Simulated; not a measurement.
The system is InP.

```
In P
1.0
     4.16811    0.00000    0.00000
    -2.08406    3.60969    0.00000
     0.00000    0.00000    6.83999
In P
2 2
Direct
  0.33333 0.66667 0.00020
  0.66667 0.33333 0.50020
  0.33333 0.66667 0.37480
  0.66667 0.33333 0.87480
```

Measurements of this composition are mostly on another form, of space group No. 216.

Program: an electronic-structure code. Alike in all runs: no spin polarisation; cell as given; k mesh 7 × 7 × 4; smearing fermi-dirac 0.05 eV. Hardware: 2 threads of Intel(R) Xeon(R) Processor @ 2.50GHz (Skylake/Cascade Lake), with other jobs on the host.

Problem. Order these runs on this cell by their wall time, lowest first.
A. task band structure; level PBE; potentials or basis NC; cutoff (eV) 952; points for each segment of the path 14
B. task single point; level PBE; potentials or basis built-in PAW; cutoff (eV) 600
C. task band structure; level BLYP; potentials or basis built-in PAW; cutoff (eV) 420; points for each segment of the path 14

Solution. B (7.9 s), C (21 s), A (61 s).
